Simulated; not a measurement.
CoNiO2:

```
CELL_PARAMETERS angstrom
3.01433 0.00000 0.00000
0.00000 3.01433 0.00000
0.00000 0.00000 4.22229
ATOMIC_POSITIONS crystal
Ni 0.00000 0.00000 0.00000
Co 0.50000 0.50000 0.50000
O 0.00000 0.00000 0.50000
O 0.50000 0.50000 0.00000
```

The cell comes from a database or a generator and needn't be the stable form of this composition.

Base run:

```yaml
Program: an electronic-structure code
Functional: PBEsol
Potentials_or_basis: all-electron LAPW, scalar-relativistic
Cutoff: 340 eV (chosen from the basis error)
Basis_error_allowed: 0.002 eV/atom
k_mesh: 9 × 9 × 6
Occupations: fermi-dirac, width 0.05 eV
Spin: collinear spin, ferromagnetic start
Starting_moments: "[1.0, 2.0, 0.0, 0.0] μB"
```

Its results: pressure -11.8 GPa; net moment 4.56 μB per cell; site moments Ni +1.39; Co +2.53; O +0.31, +0.29 μB.

Question: The run is repeated on the same cell with these changes: functional from PBEsol to r2SCAN. What comes out?

Answer: Pressure -3.9 GPa; net moment 5.00 μB per cell; site moments Ni +1.72; Co +2.70; O +0.27 μB.

Wall-clock times with 4 atoms in the input: PBEsol band structure, 38 s; r2SCAN band structure, 8.8 min. They ran on 4 threads of Intel Xeon Platinum 8259CL (Skylake/Cascade Lake). The times give a sense of scale, and aren't a controlled comparison. The hosts were shared with other jobs. The program was a development build.
